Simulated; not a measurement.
Runs of the program on ZrS. It takes space group Fm-3m (No. 225, cubic). The conventional cell has a = 5.250 Å, b = 5.250 Å, c = 5.250 Å, α = 90.00°, β = 90.00°, γ = 90.00°. Zr (site symmetry m-3m) is surrounded by 6 S at 2.62 Å. S (site symmetry m-3m) is surrounded by 6 Zr at 2.62 Å.

```tsv
task	level	cell	k mesh	cutoff (eV)	smearing	gap on the mesh (eV)	pressure (GPa)	relaxed volume (Å³/atom)
relaxation of cell and atoms	revPBE	relaxed	9 × 9 × 9	-	fermi-dirac 0.05 eV	-	0.0	18.11
relaxation of cell and atoms	revPBE+D3(BJ)	relaxed	9 × 9 × 9	-	fermi-dirac 0.05 eV	-	0.0	(a)
phonons	LDA	as given	7 × 7 × 7	223	fermi-dirac 0.05 eV	none	-	-
single point	PBEsol	as given	9 × 9 × 9	212	gaussian 0.05 eV	none	-6.5	-
relaxation of cell and atoms	revPBE+D4	relaxed	9 × 9 × 9	-	fermi-dirac 0.05 eV	-	0.0	17.33
```

Alike in all rows: potentials or basis all-electron LAPW, scalar-relativistic; no spin polarisation; basis error allowed 0.001 eV/atom.

Question: Estimate the missing entries.

Answer: (a) 16.92.

Caveats: the k mesh is thin for a metal, which can move the energy by tens of meV per atom (some runs); a metal's response needs a denser mesh (some runs).

A k mesh can miss the band edges, and the runs leave out spin-orbit coupling on Zr.

A gap of «none» marks a metal or a gap under the smearing width.

Runs at the PBE level aren't shown here.

Wall times: PBEsol single point (2 atoms), 6.2 s; revPBE cell relaxation (2 atoms), 15 s; revPBE+D3(BJ) cell relaxation (2 atoms), 20 s; revPBE+D4 cell relaxation (2 atoms), 21 s; LDA phonon run, 27 s. They ran on one thread of Arm Neoverse V1. This isn't a like-for-like benchmark. The hosts were shared, so the times are rough. The program was a development build.
